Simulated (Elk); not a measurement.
Input of an Elk 11.2.3 (patched build) run:

elk.in

```
tasks
  0
  21

xctype
  3

rgkmax
  8.0

gmaxvr
  14.0

lmaxapw
  10

lmaxo
  10

nrmtscf
  1.5

nempty
  8

epspot
  1e-06

epsengy
  1e-05

maxscl
  120

stype
  3

swidth
  0.001837466

tforce
  .true.

plot1d
  8 80
  0.0 0.0 0.0
  0.5 0.0 0.0
  0.3333333333 0.3333333333 0.0
  0.0 0.0 0.0
  0.0 0.0 0.5
  0.5 0.0 0.5
  0.3333333333 0.3333333333 0.5
  0.0 0.0 0.5

sppath
  './'

avec
  7.54454286776 0.00000000000 0.00000000000
  -3.77227143398 6.53376578349 0.00000000000
  0.00000000000 0.00000000000 13.28923953093

atoms
  2
  'Hf.in'
  1
  0.0000000000 0.0000000000 0.0000000000   0.000 0.000 0.000
  'Te.in'
  2
  0.6666666667 0.3333333333 0.7526993500   0.000 0.000 0.000
  0.3333333333 0.6666666667 0.2473006500   0.000 0.000 0.000

ngridk
  8 8 4
```

File Hf.in:

```
 'Hf'                                       : spsymb
 'hafnium'                                  : spname
  -72.0000                                  : spzn
   325367.3659                              : spmass
  0.235702E-06    2.6500    52.7922    700    : rminsp, rmt, rmaxsp, nrmt
  21                                        : nstsp
   1   0   1   2.00000  T                   : nsp, lsp, ksp, occsp, spcore
   2   0   1   2.00000  T
   2   1   1   2.00000  T
   2   1   2   4.00000  T
   3   0   1   2.00000  T
   3   1   1   2.00000  T
   3   1   2   4.00000  T
   3   2   2   4.00000  T
   3   2   3   6.00000  T
   4   0   1   2.00000  T
   4   1   1   2.00000  T
   4   1   2   4.00000  T
   4   2   2   4.00000  T
   4   2   3   6.00000  T
   4   3   3   6.00000  F
   4   3   4   8.00000  F
   5   0   1   2.00000  F
   5   1   1   2.00000  F
   5   1   2   4.00000  F
   5   2   2   2.00000  F
   6   0   1   2.00000  F
   1                                        : apword
    0.1500   0  F                           : apwe0, apwdm, apwve
   0                                        : nlx
   7                                        : nlorb
   0   2                                    : lorbl, lorbord
    0.1500   0  F                           : lorbe0, lorbdm, lorbve
    0.1500   1  F
   1   2                                    : lorbl, lorbord
    0.1500   0  F                           : lorbe0, lorbdm, lorbve
    0.1500   1  F
   2   2                                    : lorbl, lorbord
    0.1500   0  F                           : lorbe0, lorbdm, lorbve
    0.1500   1  F
   3   2                                    : lorbl, lorbord
    0.1500   0  F                           : lorbe0, lorbdm, lorbve
    0.1500   1  F
   3   2                                    : lorbl, lorbord
    0.1500   0  F                           : lorbe0, lorbdm, lorbve
   -0.5852   0  T
   0   2                                    : lorbl, lorbord
    0.1500   0  F                           : lorbe0, lorbdm, lorbve
   -2.4529   0  T
   1   2                                    : lorbl, lorbord
    0.1500   0  F                           : lorbe0, lorbdm, lorbve
   -1.2221   0  T
```

Te.in

```
 'Te'                                       : spsymb
 'tellurium'                                : spname
  -52.0000                                  : spzn
   232600.5708                              : spmass
  0.277350E-06    2.4600    40.9670    600    : rminsp, rmt, rmaxsp, nrmt
  17                                        : nstsp
   1   0   1   2.00000  T                   : nsp, lsp, ksp, occsp, spcore
   2   0   1   2.00000  T
   2   1   1   2.00000  T
   2   1   2   4.00000  T
   3   0   1   2.00000  T
   3   1   1   2.00000  T
   3   1   2   4.00000  T
   3   2   2   4.00000  T
   3   2   3   6.00000  T
   4   0   1   2.00000  T
   4   1   1   2.00000  T
   4   1   2   4.00000  T
   4   2   2   4.00000  F
   4   2   3   6.00000  F
   5   0   1   2.00000  F
   5   1   1   2.00000  F
   5   1   2   2.00000  F
   1                                        : apword
    0.1500   0  F                           : apwe0, apwdm, apwve
   0                                        : nlx
   5                                        : nlorb
   0   2                                    : lorbl, lorbord
    0.1500   0  F                           : lorbe0, lorbdm, lorbve
    0.1500   1  F
   1   2                                    : lorbl, lorbord
    0.1500   0  F                           : lorbe0, lorbdm, lorbve
    0.1500   1  F
   2   2                                    : lorbl, lorbord
    0.1500   0  F                           : lorbe0, lorbdm, lorbve
    0.1500   1  F
   2   2                                    : lorbl, lorbord
    0.1500   0  F                           : lorbe0, lorbdm, lorbve
   -1.5022   0  T
   0   2                                    : lorbl, lorbord
    0.1500   0  F                           : lorbe0, lorbdm, lorbve
   -0.5594   0  T
```

Potentials or basis: APW+lo.

Launch:

```sh
$ OMP_NUM_THREADS=4 elk
```

Q: Predict the band gap along the path.

A: None (metal or under the smearing width).

Q: Estimate the density of states at the Fermi level.

A: 0.78 states/eV per cell.

Forces on the atoms (eV/Å):
```
Hf   0.000  0.000  0.000
Te   0.000  0.000  0.172
Te   0.000  0.000 -0.172
```

Caveat: spin-orbit coupling is left out, which moves the levels of the heavy elements; some core charge leaks from the spheres.

Time and hardware: the LDA band structure behind this (3 atoms in its input) took 1.7 min of wall time on 4 threads of Intel Xeon at 2.5 GHz (Skylake/Cascade Lake). The host was shared, so the time is rough.
